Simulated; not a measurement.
Sb: the effect of functional

Sb:

```
CELL_PARAMETERS angstrom
0.00000 2.41775 2.41775
2.41775 0.00000 2.41775
2.41775 2.41775 0.00000
ATOMIC_POSITIONS crystal
Sb 0.00000 0.00000 0.00000
```

This isn't the form of Sb at room conditions, which is rhombohedral.

The cell isn't the ideal one: volume scaled by 1.06.

Alike in all runs:

| Quantity | Value |
| --- | --- |
| Program | unnamed code |
| Task | single point |
| Potentials or basis | all-electron LAPW, scalar-relativistic |
| Cutoff | 148 eV (chosen from the basis error) |
| Basis error allowed | 0.001 eV/atom |
| k mesh | 10 × 10 × 10 |
| Occupations | fermi-dirac, width 0.05 eV |
| Spin | no spin polarisation |

```tsv
functional	pressure (GPa)
LDA	?
PBEsol	-4.3
r2SCAN	-2.2
```

Question: What does the run with functional LDA give?

Answer: Pressure -5.4 GPa.

Wall times: LDA single point, 3 s; PBEsol single point, 3.1 s; r2SCAN single point, 5 s. They ran on one thread of Arm Neoverse V1. Each time covers all that its run computed. The hosts were shared, so the times are rough. The program was a development build.
